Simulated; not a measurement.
Crystal: EuGe3Ir.

```
Ir Eu Ge
1.0
    -2.23615    2.23615    5.06737
     2.23615   -2.23615    5.06737
     2.23615    2.23615   -5.06737
Ir Eu Ge
1 1 3
Cartesian
  0.0000 0.0000 3.5240
  0.0000 0.0000 0.0036
  0.0000 0.0000 5.9226
  0.0000 2.2362 2.4838
  2.2362 0.0000 2.4838
```

The cell is a database's computed one.

| Property | Result |
| --- | --- |
| Program | unnamed code |
| Task | single point |
| Functional | PBEsol |
| Potentials or basis | built-in PAW |
| Cutoff | 420 eV (not typed: the program's choice for these potentials) |
| k mesh | 8 × 8 × 8 |
| Occupations | fermi-dirac, width 0.05 eV |
| Spin | collinear spin, ferromagnetic start |
| Starting moments | [0.6, 7.0, 0.0, 0.0, 0.0] μB |

On this cell: pressure -4.7 GPa; largest force 0.143 eV/Å; net moment 6.74 μB per cell; site moments Ir -0.03; Eu +6.69; Ge -0.01 μB; band gap on the k mesh none (metal or under the smearing width).

The same run follows on a disturbed copy (atoms moved at random, drawn with an rms of 0.05 Å):

```
Ir Eu Ge
1.0
    -2.23615    2.23615    5.06737
     2.23615   -2.23615    5.06737
     2.23615    2.23615   -5.06737
Ir Eu Ge
1 1 3
Direct
  0.34480 0.34456 0.99256
  0.99903 0.00637 0.99808
  0.58231 0.58121 0.00237
  0.73138 0.23348 0.48348
  0.23778 0.73534 0.49003
```

Task: What does the disturbed cell give?

Result: The energy (extrapolated to zero smearing) moves by +4.8 meV/atom; pressure -4.7 GPa; largest force 0.765 eV/Å; net moment 6.74 μB per cell; site moments Ir -0.03; Eu +6.68; Ge -0.01 μB; band gap on the k mesh none (metal or under the smearing width).

Forces in eV/Å, atoms in the order of the input:
```
Ir  -0.062 -0.209 -0.733
Eu  -0.059  0.043 -0.120
Ge  -0.043 -0.106  0.386
Ge   0.049  0.287  0.253
Ge   0.115 -0.016  0.214
```

Stress tensor (GPa, compression positive):
```
-5.39 -0.01 -0.06
-0.01 -5.45 -0.27
-0.06 -0.27 -3.40
```

Caveats: without U or exact exchange the f levels are misplaced, which can close gaps and shift moments and volumes; the PAW data sets come from PBE, with cores solved anew for the run's functional, which leaves a small shift of forces and pressure.

Time and hardware: of two timed runs behind this (PBEsol single point; inputs of 5 atoms), the shorter took 47 s of wall time and the longer 3.5 min, on 2 threads of AMD EPYC 7R43 (Zen 3). Launch command: `dft run input.yaml --threads 2 --pin off --max-ram 5632MiB --backend cpu --events-out ev --progress --plain --runs-dir out`. The hosts were shared, and the program was a development build.
